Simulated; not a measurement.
TaAl3 under changes of volume

One of the cells (15.751 Å³/atom); the others are scaled copies at fixed shape and fractional positions:

```
CELL_PARAMETERS angstrom
-1.92060 1.92060 4.27010
1.92060 -1.92060 4.27010
1.92060 1.92060 -4.27010
ATOMIC_POSITIONS crystal
Ta 0.50000 0.50000 0.00000
Al 0.25000 0.75000 0.50000
Al 0.75000 0.25000 0.50000
Al 0.00000 0.00000 0.00000
```

- Program: an electronic-structure code
- Functional: r2SCAN
- Potentials or basis: built-in PAW
- Cutoff: 500 eV (not typed: the program's choice for these potentials)
- k mesh: 10 × 10 × 10
- Occupations: fermi-dirac, width 0.05 eV
- Spin: no spin polarisation

```csv
volume (Å³/atom),energy over the lowest point (meV/atom),pressure (GPa)
14.806,21.30,8.7
15.121,7.74,5.2
15.436,0.85,1.9
15.751,0.00,-1.0
16.066,4.61,-3.6
16.381,14.16,-6.0
16.696,?,?
```

What does the run at 16.696 Å³/atom give?

Energy over the lowest point 28.17 meV/atom; pressure -8.2 GPa.

Worked out: A Birch-Murnaghan fit of order 3 (a polynomial in V^(-2/3)) to the other rows has its minimum at 15.64 Å³/atom with B0 = V·E''(V) = 143 GPa and B' = 4.0 at fixed shape and positions, which overstates the stiffness. It gives 28.19 meV/atom at 16.696 Å³/atom, against the run's 28.17, and -dE/dV = -8.2 GPa, against -8.2.

Energies are extrapolated to zero smearing.

Caveats: the PAW data sets come from PBE, with cores solved anew for the run's functional, which leaves a small shift of forces and pressure.

Time and hardware: 7 timed runs behind this (r2SCAN single point; inputs of 4 atoms) needed 8.2 to 10 s of wall time each (median 8.4 s), on 2 threads of Arm Neoverse V1. Launch command: `dft run input.yaml --threads 2 --pin off --max-ram 5632MiB --backend cpu --events-out ev --progress --plain --runs-dir out`. The hosts were shared, so the times are rough. The program was a development build.
